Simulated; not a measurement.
NaGdS₂, single point

System: NaGdS₂, a measured crystal structure (space group R-3m, primitive cell doubled); the cell holds 8 atoms. Source: COD entry 2019540; the sample's temperature and pressure aren't taken into account, and it need not be the stable phase.

Method: DFT, PBE, PAW, plane waves, scalar-relativistic.

Input:

```yaml
crystal:
  lattice:
    - [-2.0068994, -1.15868391, 13.252]
    - [2.0068994, -1.15868391, 13.252]
    - [0.0, 2.31736782, 13.252]
  atoms:
    - { symbol: Na, position: [0.0, 0.0, 0.0] }
    - { symbol: Na, position: [0.5, 0.5, 0.5] }
    - { symbol: Gd, position: [0.25, 0.25, 0.25], spin: 7.0 }
    - { symbol: Gd, position: [0.75, 0.75, 0.75], spin: -7.0 }
    - { symbol: S, position: [0.12166, 0.12166, 0.12166] }
    - { symbol: S, position: [0.62166, 0.62166, 0.62166] }
    - { symbol: S, position: [0.37834, 0.37834, 0.37834] }
    - { symbol: S, position: [0.87834, 0.87834, 0.87834] }
  symmetry: { detect: false, time_reversal: true }
magnetization:
  spin_polarized: true
hamiltonian:
  xc: pbe
  pseudopotentials: { kind: paw }
basis:
  ecutwfc: 420
kpoints:
  mp_grid: { grid: [4, 4, 4] }
scf:
  occupations: { method: gaussian, width: 0.05 }
output:
  forces: true
  stress: true
```

Launched as:
```sh
dft run input.yaml --threads 2 --pin off --max-ram 5120MiB --backend cpu --events-out ev --progress --plain --runs-dir out
```

Output (shortened):

```
Pseudopotentials: kind: paw
Pseudopotential: Na, paw, valence charge 9, recommended cutoff 420 eV (normal), Na.paw
Pseudopotential: Gd, paw, valence charge 18, recommended cutoff 420 eV (normal), Gd.paw
Pseudopotential: S, paw, valence charge 6, recommended cutoff 420 eV (normal), S.paw
Functional definition: PBE
Crystal: 8 atoms, lattice volume = 184.894 Å³
Basis set: ecut = 420 eV, 3621 PW (Γ), exchange–correlation on 180×180×180 points (8 copies of the dense FFT grid, shifted against one another)
Bands: 56, of which v1, the nominal top of the filled ones, is band 39 counted from 1 (38 counted from 0)
Symmetry: 1 space group operations
k-points: 36 of 64 (time reversal used)
Non-local potential: Na, projectors of the file, l = 0: 3, l = 1: 2, l = 2: 1
Non-local potential: Gd, projectors of the file, l = 0: 3, l = 1: 2, l = 2: 2, l = 3: 3
Non-local potential: S, projectors of the file, l = 0: 2, l = 1: 2, l = 2: 2
Initial density: superposition of atomic densities (chi_scale 0.1, normalization cell, long waves kept (reshape's long-wave potential 0.01 eV rms))
Starting moments: Σ|m| = 14 μB on 2 of 8 sites
Initial wavefunctions: pseudopotential atomic-orbital guess
Functional: x = pbe(κ = 0.804, μ = 0.2195149727645171), c = pbe(β = 0.06672455060314922)
SCF iter   1: F=—  HF=-25260.958437 eV  |F-HF|=—  |Δ(HF+E_count)|=         —  Δρ=2.29e-2 (↑2.29e-2 ↓2.29e-2)  dr2=4.73e0  dr2_m=2.71e-1  M=0.000 μB ∫|m|=13.975 μB  β_m=0.30  ethr=3.10e-3  ⟨swp⟩=6.0  Hψ=15924  notcnv=0  defer=61
Mixer restart at iter 1: flushing history
preconditioner: auto → Resta (q_TF=auto, 2.363 Å⁻¹)  ε∞=7.8  [insulator: Δε(μ)=0.539 eV  Ē_g=7.111 eV  σ=0.050 eV  W_gap=1.00  n_scr=44 (ndim 8)  ℏωp=18.5 eV  f_vac=0.000  D(μ)=0.00/eV (n_scr^D=0)  ε∞_Penn≈7.8]
spin=Collinear: Resta preconditioning applied to the charge; magnetization (m = ρ↑ − ρ↓) channel mixes plain (no charge-response kernel on spin).
SCF iter   2: F=—  HF=-25260.129535 eV  |F-HF|=—  |Δ(HF+E_count)|=   8.29e-1  Δρ=1.55e-2 (↑1.55e-2 ↓1.55e-2)  dr2=1.63e0  dr2_m=1.71e-1  M=0.000 μB ∫|m|=13.982 μB  β_m=0.48  ethr=3.10e-3  ⟨swp⟩=3.8  Hψ=7901  notcnv=0  defer=634
SCF iter   3: F=—  HF=-25260.040163 eV  |F-HF|=—  |Δ(HF+E_count)|=   8.94e-2  Δρ=7.50e-3 (↑7.50e-3 ↓7.50e-3)  dr2=1.90e-1  dr2_m=5.97e-2  M=0.000 μB ∫|m|=13.990 μB  β_m=0.60  ethr=2.09e-3  ⟨swp⟩=3.6  Hψ=7892  notcnv=0  defer=636
SCF iter   4: F=—  HF=-25260.252330 eV  |F-HF|=—  |Δ(HF+E_count)|=   2.12e-1  Δρ=3.45e-3 (↑3.45e-3 ↓3.45e-3)  dr2=7.29e-2  dr2_m=6.66e-3  M=0.000 μB ∫|m|=14.018 μB  β_m=0.78  ethr=2.43e-4  ⟨swp⟩=3.0  Hψ=7592  notcnv=0  defer=636
SCF iter   5: F=—  HF=-25260.317234 eV  |F-HF|=—  |Δ(HF+E_count)|=   6.49e-2  Δρ=1.06e-3 (↑1.06e-3 ↓1.06e-3)  dr2=6.17e-3  dr2_m=5.89e-4  M=0.000 μB ∫|m|=14.055 μB  β_m=0.79  ethr=9.34e-5  ⟨swp⟩=2.9  Hψ=7488  notcnv=0  defer=636
SCF iter   6: F=—  HF=-25260.317763 eV  |F-HF|=—  |Δ(HF+E_count)|=   5.29e-4  Δρ=2.01e-4 (↑2.01e-4 ↓2.00e-4)  dr2=2.24e-4  dr2_m=1.26e-5  M=0.000 μB ∫|m|=14.064 μB  β_m=0.90  ethr=7.91e-6  ⟨swp⟩=2.0  Hψ=7992  notcnv=0  defer=636
SCF iter   7: F=—  HF=-25260.318082 eV  |F-HF|=—  |Δ(HF+E_count)|=   3.19e-4  Δρ=7.09e-5 (↑7.09e-5 ↓7.08e-5)  dr2=4.70e-5  dr2_m=5.38e-7  M=0.000 μB ∫|m|=14.064 μB  β_m=0.95  ethr=2.88e-7  ⟨swp⟩=2.0  Hψ=6786  notcnv=0  defer=636
SCF iter   8: F=—  HF=-25260.318092 eV  |F-HF|=—  |Δ(HF+E_count)|=   1.01e-5  Δρ=2.68e-5 (↑2.68e-5 ↓2.60e-5)  dr2=9.04e-6  dr2_m=1.65e-7  M=0.000 μB ∫|m|=14.064 μB  β_m=0.97  ethr=6.03e-8  ⟨swp⟩=2.0  Hψ=6840  notcnv=0  defer=636
SCF iter   9: F=—  HF=-25260.318100 eV  |F-HF|=—  |Δ(HF+E_count)|=   7.97e-6  Δρ=1.06e-5 (↑1.06e-5 ↓8.41e-6)  dr2=1.26e-6  dr2_m=3.84e-8  M=0.000 μB ∫|m|=14.064 μB  β_m=0.99  ethr=1.16e-8  ⟨swp⟩=2.0  Hψ=5980  notcnv=0  defer=636
SCF iter  10: F=—  HF=-25260.318101 eV  |F-HF|=—  |Δ(HF+E_count)|=   8.97e-7  Δρ=6.98e-6 (↑3.58e-6 ↓6.98e-6)  dr2=2.06e-7  dr2_m=1.32e-8  M=0.000 μB ∫|m|=14.064 μB  β_m=0.78  ethr=1.62e-9  ⟨swp⟩=2.0  Hψ=6624  notcnv=0  defer=636
SCF iter  11: F=—  HF=-25260.318101 eV  |F-HF|=—  |Δ(HF+E_count)|=   5.94e-8  Δρ=1.71e-6 (↑1.71e-6 ↓1.29e-6)  dr2=2.02e-8  dr2_m=4.90e-10  M=0.000 μB ∫|m|=14.064 μB  β_m=0.76  ethr=2.65e-10  ⟨swp⟩=2.0  Hψ=6696  notcnv=0  defer=636
SCF iter  12: F=-25260.318101 eV  HF=-25260.318101 eV  |F-HF|=1.19e-8  |Δ(HF+E_count)|=   1.52e-8  Δρ=1.15e-6 (↑1.13e-6 ↓1.15e-6)  dr2=1.19e-8  dr2_m=2.50e-10  M=0.000 μB ∫|m|=14.064 μB  ethr=2.58e-11  ⟨swp⟩=1.2  Hψ=11036  notcnv=0
SCF 1 converged in 12 iterations: F = -25260.318101 eV  dr2 = 1.19e-8
  greatest PAW one-centre occupation: 0.999 electrons in one spin orbital (limit 2), on the Na atom at site 0 (counted from 0), in its partial waves of l = 0
SCF converged after 12 iterations
Magnetization: 0.0000 μB (39.0000 up, 39.0000 down)
Absolute magnetization: 14.0640 μB (∫|ρ↑−ρ↓|, with the PAW one-centre terms)
Spin contamination: 7.0192 ħ² per cell (⟨S²⟩ above its minimum at these occupations)
Per-site moments (μB) at R_I (Å): [(1.9658e-8, 1.2076), (1.9604e-8, 1.2076), (6.8909, 1.1440), (-6.8909, 1.1440), (0.0019, 1.1440), (-0.0019, 1.1440), (0.0019, 1.1440), (-0.0019, 1.1440)]
Free energy (F): -25260.318101 eV
Harris-Foulkes:  -25260.318101 eV  (|F-HF|=1.19e-8)
Internal energy: -25260.318101 eV  (E = F + TS)
E sigma→0 (E₀):  -25260.318101 eV
Fermi energy:    7.446214 eV
--- Per-component energies (eV) ---
  E_band       = -544.267001
  E_kinetic    = 1478.838328
  E_local      = -8020.957526  (includes V_loc(G=0)·N_el)
  E_nonlocal   = 922.315374
  E_hartree    = 3172.872868
  E_xc         = -938.075463
  E_vxc        = -962.340422  (∫ρ·V_xc dr)
  E_paw        = -15827.061744  (= ΣΔE_a)
  E_vpaw       = -307.860740  (= ΣTr[D̂ρ^β])
  E_aug_tail   = -0.000046  (compensation charges beyond the density's cutoff)
  E_ewald      = -6048.249892
  E_smearing   = -0.000000  (= −TS)
  E_closure    = 0.000000  (closes the sum)
  Σ components = -25260.318101   (vs F -25260.318101, Δ=0.00e0)
--- Forces (eV/Å), atoms counted from 1 ---
  atom   1  Na     0.00000000     0.00000000     0.00000099
  atom   2  Na     0.00000000    -0.00000000    -0.00000093
  atom   3  Gd     0.00000002     0.00000002    -0.00000005
  atom   4  Gd     0.00000002    -0.00000002    -0.00000008
  atom   5  S      0.00000000     0.00000001     0.00132979
  atom   6  S     -0.00000001     0.00000001     0.00132630
  atom   7  S      0.00000000    -0.00000001    -0.00132982
  atom   8  S      0.00000000    -0.00000001    -0.00132629
  max |Σ_I F_I| component: 9.35e-8 eV/Å
--- Stress (GPa, compression-positive) ---
        0.980130      -0.000000      -0.000000
       -0.000000       0.980130       0.000000
       -0.000000       0.000000       0.711287
  P = ⅓ Tr σ = 0.8905 GPa (8.905 kbar)
```

Among 14 converged runs of this cell from various starts and settings, this end is among the lowest found: 2 states are equal in energy within the accuracy (under 0.2 meV/atom).

Gaps of semilocal functionals run low against measured ones.

The run took 64 s on 2 threads of Arm Neoverse V1, with other jobs on the host, peak memory 1.3 GiB.
